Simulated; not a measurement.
RbAu (Pm-3m), two-dimensional strain map

The calculation used DFT LDA, scalar-relativistic, plane waves, PAW. Settings: plane waves to 420 eV, k-mesh 8×8×8 (Γ-centred), Gaussian smearing 0.03 eV. Spin–orbit coupling is left out, which can shift energies with elements as heavy as these. No spin polarisation. Energies are free energies at this smearing, counted from the undisturbed cell; pressure is positive in compression.

The undisturbed cell (as given, not relaxed at this level; it stands at -2.3 GPa):

```yaml
crystal:
  lattice:
    - [4.09800, 0.00000, 0.00000]
    - [0.00000, 4.09800, 0.00000]
    - [0.00000, 0.00000, 4.09800]
  atoms:
    - { symbol: Rb, position: [0.50000, 0.50000, 0.50000] }
    - { symbol: Au, position: [0.00000, 0.00000, 0.00000] }
```

The cell is strained by p along both x and y and by q along z, fractional coordinates fixed. Points are written (p, q).

Energy above the undisturbed cell in meV/atom (a dash: not computed):

```
 p \ q  -0.080  -0.040  0.000  0.040  0.080
-0.080   -14.2   -30.3  -34.6      ?  -11.8
-0.040   -37.6   -37.8      ?  -12.8   11.4
 0.000   -26.3   -16.4    0.0   22.7   51.4
 0.040    10.6    26.4      ?   73.2  103.9
 0.080    66.3    85.1  108.0  135.0      ?
```

(1) Fill in the withheld energies.

## Answers

(1) (-0.080, 0.040): -28.2; (-0.040, 0.000): -29.4; (0.040, 0.000): 47.3; (0.080, 0.080): 166.0.

Time and hardware: 25 of the runs behind this (LDA single point; inputs of 2 atoms) needed 1.5 to 5 s of wall time each (median 3.4 s), on one thread of Arm Neoverse V1 or Arm Neoverse V2. Launch command: `dft run input.yaml --threads 1 --pin off --max-ram 2560MiB --backend cpu --events-out ev --progress --plain --runs-dir out`. The hosts were shared, and the program was a development build.
